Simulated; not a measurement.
Method: DFT PBE, scalar-relativistic, plane waves, PAW.

Levels along Γ–X–M–Γ–R–X | R–M–X1, in eV from the Fermi level, sorted by energy at each point. Points in fractions of the primitive reciprocal vectors: Γ (0.000 0.000 0.000), X (0.000 0.500 0.000), M (0.500 0.500 0.000), R (0.500 0.500 0.500), X1 (0.500 0.000 0.000).
```csv
point,"k (1/Å, with 2π)",band 26,band 27,band 28,band 29,band 30,band 31,band 32
Γ,0.000,-0.95,0.25,0.25,1.69,1.78,2.95,2.95
-,0.109,-0.79,-0.20,0.26,1.62,1.85,2.98,2.98
-,0.219,-0.68,-0.42,0.29,1.59,2.16,2.86,2.88
-,0.328,-0.80,-0.06,0.30,1.66,1.71,2.38,2.93
-,0.438,-1.32,0.19,0.30,1.28,1.84,2.02,2.73
X,0.547,-1.72,0.29,0.29,1.47,1.47,2.20,2.20
-,0.656,-1.75,-0.01,-0.01,1.59,1.59,2.20,2.20
-,0.766,-1.89,-0.64,-0.64,1.82,1.82,1.87,1.87
-,0.875,-1.95,-1.14,-1.14,1.51,1.51,1.78,1.78
-,0.985,-1.60,-1.34,-1.34,1.30,1.30,1.49,1.49
M,1.094,-1.43,-1.43,-1.43,1.28,1.28,1.28,1.28
-,1.249,-1.56,-1.29,-1.19,1.22,1.28,1.71,1.83
-,1.403,-1.16,-0.98,-0.74,1.43,1.55,1.80,2.39
-,1.558,-0.94,-0.79,-0.29,1.46,2.01,2.29,2.66
-,1.713,-0.73,-0.34,0.01,1.46,1.97,3.01,3.29
Γ,1.868,-0.95,0.25,0.25,1.69,1.78,2.95,2.95
-,2.057,-0.79,-0.32,-0.32,1.24,2.04,3.11,3.52
-,2.247,-1.21,-0.59,-0.59,0.89,1.60,2.06,2.49
-,2.436,-1.59,-0.95,-0.95,0.32,1.28,1.31,1.31
-,2.626,-1.82,-1.60,-1.60,-0.27,0.12,0.12,0.31
R,2.815,-2.17,-2.17,-2.17,-0.49,-0.49,-0.49,-0.49
-,2.970,-1.93,-1.74,-1.74,-0.23,-0.23,0.04,0.04
-,3.124,-1.50,-1.31,-1.31,0.42,0.42,1.15,1.15
-,3.279,-1.74,-0.82,-0.82,1.26,1.26,1.92,1.92
-,3.434,-1.58,-0.10,-0.10,1.63,1.63,2.14,2.14
X,3.589,-1.72,0.29,0.29,1.47,1.47,2.20,2.20
R,3.589,-2.17,-2.17,-2.17,-0.49,-0.49,-0.49,-0.49
-,3.698,-1.98,-1.98,-1.98,-0.28,-0.28,-0.28,-0.28
-,3.808,-1.67,-1.67,-1.67,0.27,0.27,0.27,0.27
-,3.917,-1.45,-1.45,-1.45,0.87,0.87,0.87,0.87
-,4.026,-1.40,-1.40,-1.40,1.20,1.20,1.20,1.20
M,4.136,-1.43,-1.43,-1.43,1.28,1.28,1.28,1.28
-,4.245,-1.67,-1.18,-1.18,1.18,1.18,1.68,1.68
-,4.354,-1.57,-0.83,-0.83,1.48,1.48,1.92,1.92
-,4.464,-1.46,-0.28,-0.28,1.67,1.67,1.94,1.94
-,4.573,-1.52,0.16,0.16,1.52,1.52,2.08,2.08
X1,4.683,-1.72,0.29,0.29,1.47,1.47,2.20,2.20
```

The cell has space group Pa-3, 12 atoms and 56 electrons in the valence of the PAW potentials, and holds 2 elements, among them Si; it is relaxed at this level.

Cutoff 420 eV, k mesh 8×8×8. No spin polarisation.

Question: Which material gives these bands?

Answer: SiP2, conventional cell a = 5.743 Å (cubic). Other compounds weren't ruled out.

It was relaxed from a cell as deposited in COD.

Wall times with 12 atoms in the input, where recorded: PBE cell relaxation, 39 s; PBE single point, 44 s. They ran on one thread of Intel Xeon 6975P-C (Granite Rapids). Launch command: `dft run input.yaml --threads 1 --pin off --max-ram 2560MiB --backend cpu --events-out ev --progress --plain --runs-dir out`. This isn't a like-for-like benchmark. The hosts were shared, so the times are rough. The program was a development build.
